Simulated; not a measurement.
(Cu,Zn) mixing in the structure of Cu

Method: DFT PBE, scalar-relativistic, plane waves, PAW. Settings: 420 eV cutoff, 14×14×14 k-mesh, Gaussian smearing of 0.10 eV, no spin polarisation.

The relaxed crystal:

```
CELL_PARAMETERS angstrom
-2.95106 0.00000 2.75911
0.00000 2.95106 -2.75911
0.00000 -2.95106 -2.75911
ATOMIC_POSITIONS crystal
Cu 0.50000 0.25000 0.75000
Cu 0.00000 0.50000 0.50000
Cu 0.50000 0.75000 0.25000
Cu 0.00000 0.00000 0.00000
```

Zn takes some of the 4 Cu sites (atoms counted from 1 in the order above); cell and atoms are relaxed within the symmetry of each ordered start. In these cells symmetry holds every atom in place, which can leave the energies too high. The mixing energy is per mixed site over the two end members in this structure and cell, which needn't be the stable phases, so a gain doesn't show that the mixture is stable. These are small ordered cells, not random alloys.

Task: Give the relaxed cell with Zn on sites 3.

Result:
```
CELL_PARAMETERS angstrom
-2.96675 0.00000 2.83467
0.00000 2.96675 -2.83467
0.00000 -2.96675 -2.83467
ATOMIC_POSITIONS crystal
Cu 0.50000 0.25000 0.75000
Cu 0.00000 0.50000 0.50000
Zn 0.50000 0.75000 0.25000
Cu 0.00000 0.00000 0.00000
```
Mixing energy -73.6 meV/site, space group I4/mmm (139).

Cost: 6 runs of about 17 core-minutes in all, on Intel Xeon 6975P-C (Granite Rapids) (shared hosts).